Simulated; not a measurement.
How the vibrations of YHg change with volume

These are results of an electronic-structure code, DFT LDA, scalar-relativistic, plane waves, PAW, not measurements. Plane waves to 420 eV; Γ-centred k mesh 12×12×12; Fermi-Dirac smearing of 0.15 eV. No spin polarisation. Phonons by linear response, acoustic sum rule imposed.

Relaxed structure:
```yaml
crystal:
  lattice:
    - [3.62387, 0.00000, 0.00000]
    - [0.00000, 3.62387, 0.00000]
    - [0.00000, 0.00000, 3.62387]
  atoms:
    - { symbol: Y, position: [0.50000, 0.50000, 0.50000] }
    - { symbol: Hg, position: [0.00000, 0.00000, 0.00000] }
```

In a metal, frequencies depend on the k mesh and the smearing, soft modes most. Spin–orbit coupling is left out, which can shift energies with elements as heavy as these.

Cells at 0.98 and 1.02 times the equilibrium volume were relaxed in shape and atoms as far as symmetry leaves them free; γ = −d ln ν / d ln V, modes matched by rank.

Problem. Give the optical frequencies at Γ (cm⁻¹) at the three volumes and the mode Grüneisen parameters.

Solution.
```json
{"0.98 V": "111", "V": "105", "1.02 V": "99", "γ": "2.76", "degeneracy": "3"}
```

Problem. What pressures hold the two strained cells, and what bulk modulus follows?

Solution. 1.72 GPa at 0.98 V and -1.54 GPa at 1.02 V, so B = −dP/d ln V ≈ 81 GPa.

Wall time of the runs, where recorded: LDA single point (2 runs, 2 atoms), 1.9 to 2.4 s each; LDA cell relaxation (2 atoms), 17 s; LDA phonon run (3 runs), 25 to 53 s each. They ran on one thread of Arm Neoverse V2 or Intel Xeon 6975P-C (Granite Rapids). Each time covers all that its run computed. The hosts were shared, and the program was a development build.
